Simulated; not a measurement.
# KAsF6: what each run costs

Cell: 8 atoms, space group R-3, a = 4.886 Å, b = 4.886 Å, c = 4.886 Å, α = 97.51°, β = 97.51°, γ = 97.51°.

All runs are DFT with the program on 1 thread of Intel Xeon Processor @ 2.50GHz (Skylake/Cascade Lake) (x86_64; 62 cores open to the job, memory cap 3.0 GiB, no GPU), a shared host.

Task: Rank the runs by wall time, shortest first.
A. relaxation of the ions, PBE, 420 eV, 4×4×4 k-points, smearing 0.02 eV
B. dielectric tensor by linear response, PBE, 420 eV, 4×4×4 k-points, fixed occupations
C. core holes on 3 sites, PBE, 420 eV, 3×3×3 k-points, fixed occupations, 32 atoms

Result: A (42 s, 0.47 GiB), B (3.2 min, 0.83 GiB), C (18 min, 2 GiB).
